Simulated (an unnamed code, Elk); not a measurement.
## YZn by two all-electron programs

```yaml
crystal:
  lattice:
    - [0.00000, 2.96299, 2.96299]
    - [2.96299, 0.00000, 2.96299]
    - [2.96299, 2.96299, 0.00000]
  atoms:
    - { symbol: Y, position: [0.00000, 0.00000, 0.00000] }
    - { symbol: Zn, position: [0.50000, 0.50000, 0.50000] }
```

Atoms are numbered in the order listed.

Structure from Materials Project entry mp-179 (possibly hypothetical), not relaxed further.

Spin polarisation is left out, and whether a magnetic state lies lower isn't shown here.

All numbers are computed: DFT, PBE, all-electron LAPW, scalar-relativistic (unnamed code); DFT, PBE, all-electron APW+lo, Dirac cores, scalar-relativistic bands (Elk 11.2.3 with local patches).

For LAPW: a Γ-centred 11×11×11 k mesh, Fermi–Dirac smearing of 0.05 eV, basis error target 0.5 meV/atom, no spin polarisation. Elk uses a Γ-centred 8×8×8 k mesh, Fermi–Dirac smearing of 0.0816 eV, R·Kmax = 8 on the mean sphere radius, lmax = 10.

Levels are in eV from the Fermi level of each run, named by the unnamed code's filling and matched by band index.

**Question.** Give the gap or its absence and band levels at some symmetry points as each program finds them.

**Answer.** Gap: none: with an odd electron count and no spin polarisation the bands can't all be full, a metal in this set-up (spin order or a larger cell could open a gap).
| quantity | unnamed code | Elk | difference |
| --- | --- | --- | --- |
| third level below zero at L (0.500, 0.500, 0.500) | -7.019 | -7.018 | +0.001 |
| highest filled level at L (0.500, 0.500, 0.500) | -2.696 | -2.711 | -0.015 |
| lowest empty level at L (0.500, 0.500, 0.500) | 0.121 | 0.110 | -0.011 |
| third empty level at L (0.500, 0.500, 0.500) | 3.396 | 3.394 | -0.002 |
| third level below zero at U (0.625, 0.250, 0.625) | -3.829 | -3.848 | -0.019 |
| highest filled level at U (0.625, 0.250, 0.625) | -0.751 | -0.763 | -0.012 |
| lowest empty level at U (0.625, 0.250, 0.625) | 1.038 | 1.026 | -0.012 |
| third empty level at U (0.625, 0.250, 0.625) | 3.523 | 3.520 | -0.003 |
| third level below zero at W (0.500, 0.250, 0.750) | -0.616 | -0.627 | -0.011 |
| highest filled level at W (0.500, 0.250, 0.750) | -0.039 | -0.054 | -0.015 |
| lowest empty level at W (0.500, 0.250, 0.750) | 3.665 | 3.657 | -0.008 |

**Question.** How closely do the listed levels (all under 8 eV) agree, and where least?

**Answer.** On average within 10 meV; the largest difference is 19 meV, for the third level below zero at U (0.625, 0.250, 0.625). Mesh, smearing or basis can differ between the runs, so the differences give a measure of numerical error and don't rank the programs.

Wall times with 2 atoms in the input: unnamed code, 17 s, on one thread (processor not recorded). The unnamed code was a development build.
